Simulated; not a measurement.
## Fixed-spin-moment curve of GdIn3 (Pm-3m)

The geometry is a structure from the Materials Project, held fixed and not relaxed.

Common settings: PBE, 6×6×6 k mesh, Fermi–Dirac smearing of 0.05 eV. PAW means the program on its default frozen-core files; LAPW is all-electron LAPW. Site moments are integrated in spheres about the atoms, whose radii differ between the methods.

Input of the first run:

```yaml
crystal:
  lattice:
    - [4.63934027, 0.0, 0.0]
    - [0.0, 4.63934027, 0.0]
    - [0.0, 0.0, 4.63934027]
  atoms:
    - { symbol: Gd, position: [0.0, 0.0, 0.0], spin: -7.0 }
    - { symbol: In, position: [0.5, 0.0, 0.5] }
    - { symbol: In, position: [0.0, 0.5, 0.5] }
    - { symbol: In, position: [0.5, 0.5, 0.0] }
magnetization:
  spin_polarized: true
kpoints:
  mp_grid: { grid: [6, 6, 6] }
scf:
  occupations: { method: fermi_dirac, width: 0.05 }
hamiltonian:
  xc: pbe
  pseudopotentials: { kind: paw }
output:
  forces: true
  stress: true
  eigenvalues: true
  populations: true
  dos: { projected: true, de: 0.1, e_range: [-8, 5] }
  write_density: true
  write_potential: true
  elf: true
  volumetric_format: npy
```

Command: `dft run input.yaml --threads 2 --pin off --max-ram 6144MiB --backend cpu --events-out ev --progress --plain --runs-dir out`

The input for «total moment held at 7.72 μB» by PAW differs from it in these lines, output keys apart:

```diff
-    - { symbol: Gd, position: [0.0, 0.0, 0.0], spin: -7.0 }
+    - { symbol: Gd, position: [0.0, 0.0, 0.0], spin: 7.72 }
+  initial_magnetization: 7.72
+  spin_locking: { lock_magnetization: hard }
```

The input for «total moment held at 6.32 μB» by LAPW differs from it in these lines, output keys apart:

```diff
-    - { symbol: Gd, position: [0.0, 0.0, 0.0], spin: -7.0 }
+    - { symbol: Gd, position: [0.0, 0.0, 0.0], spin: 6.32 }
+  initial_magnetization: 6.32
+  spin_locking: { lock_magnetization: hard }
-  pseudopotentials: { kind: paw }
+  pseudopotentials: { kind: all_electron, lapw: { basis_error: 0.001 } }
```

Each run fixes M = N↑ − N↓ with two Fermi levels; the holding field B = (E_F↑ − E_F↓)/2μB is the slope of the free energy against M over μB. Energies count from each method's free run. The held moment starts on the atoms that carry the free run's moments.

The free PAW run: Site moments (μB): Gd1 -7.00, In2 0.02, In3 0.02, In4 0.02. Cell moment -7.02 μB.

```tsv
M (μB/cell)	ΔF PAW (meV/cell)	ΔF LAPW (meV/cell)	B, PAW (T)	largest site moment, PAW (μB)	pressure, PAW (GPa)
6.32	+109.4	+108.9	-4832	6.80	?
7.72	+136.2	–	+6656	7.17	1.7
8.77	+735.1	–	+13478	7.42	?
10.53	+2433.1	+2434.8	+19751	7.80	7.0
```

**Question.** What belongs in the row "8.77", column "pressure, PAW (GPa)"?

**Answer.** 2.8.

**Question.** Fill in "pressure, PAW (GPa)" for the row "6.32".

**Answer.** 1.3.

Against an unpolarised PAW run, spin polarisation gains 1825.2 meV per atom; the pressure goes from 0.9 to 1.3 GPa.

**Question.** Check μB·B = dF/dM between M = 8.77 and 10.53 μB with the PAW numbers.

**Answer.** ΔF/ΔM = +1698.0 meV / 1.76 = +964.8 meV per μB, which is +16668 T with μB = 0.05788 meV/T. The mean of the two holding fields is +16615 T. The slope equals the mean of B over the step, so the two agree where B(M) is nearly straight between its ends, and here they lie within a tenth of each other.

Without U a semilocal functional puts the f levels too near the Fermi level, which can change moments and the order of magnetic states; site and cell moments are spin moments. Spin–orbit coupling is left out although heavy atoms are present. With open f shells a run can end in a state that isn't the lowest. The magnetic state is the one that this cell and start allow. It needn't be the compound's measured order, which may need a larger cell or be absent. Left out because they would open the f shell, whose fillings are many: PAW, total moment held at 0 μB; PAW, total moment held at 2.32 μB; PAW, total moment held at 4.7 μB; LAPW, total moment held at 4.7 μB.

Time and hardware: 9 timed runs behind this (inputs of 4 atoms) took 0.96 to 11 s of wall time each (median 2.3 s), on 2 threads of AMD EPYC 9R45 (Zen 5). The hosts were shared, and the program was a development build.
